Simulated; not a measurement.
## GaAs: Ti on a Ga site

Computed with DFT r2SCAN, scalar-relativistic, plane waves, PAW. Run with 500 eV cutoff, 2×2×2 k-mesh, shifted by half a step, Gaussian smearing of 0.01 eV, collinear spin.

Host crystal, relaxed:

```
CELL_PARAMETERS angstrom
0.00000 2.83306 2.83306
2.83306 0.00000 2.83306
2.83306 2.83306 0.00000
ATOMIC_POSITIONS crystal
Ga 0.00000 0.00000 0.00000
As 0.75000 0.75000 0.75000
```

Supercell of 32 atoms, rows in host cell vectors: 1 -3 1; 1 1 1; -3 1 1. Atoms relax at the host's cell from a start displaced at random by 0.06 Å near the defect, so other minima may exist. The cell is small, so energies carry finite-size errors of tenths of an eV. The host's Kohn–Sham gap is 0.96 eV. Atoms are taken from and returned to the elements' standard states. Charged cells are corrected for image charges with the computed static dielectric tensor (mean 13.6) and aligned with the host's potential at far atoms (alignment terms reach 0.07 eV; the program doubts the alignment in some charges, where it is up to 0.07 eV). No band-filling term is added, and the Fermi level counts from the host's valence band top.

With moments and this functional the run may sit in a state above the lowest one. Starting moments were lost in some runs.

Defect: Ti on a Ga site set at (0.000, 0.000, 0.000) of the host cell. Before relaxation its nearest neighbours are 4 As at 2.45 Å.

| charge | E_f at the valence band top (eV) | over the neutral state (eV) | moment (μB) | largest move (Å) | atoms near the site |
| --- | --- | --- | --- | --- | --- |
| +1 | 0.20 | -0.31 | 0.00 | 0.03 | 4 As at 2.48 Å |
| 0 | 0.51 | 0.00 | 1.00 | 0.06 | 4 As at 2.51 Å |
| -1 | 1.51 | 1.00 | 2.00 | 0.07 | 4 As at 2.52 Å |

Among the charges computed the stable one is +1 at the valence band top, changing to 0 at 0.31 eV. In charge -1 the extra carrier would gain by moving to a band edge of the host, so it isn't bound in the gap.

Cost: 4 runs of about 99 core-minutes in all, on Intel Xeon Platinum 8488C (Sapphire Rapids) (shared hosts).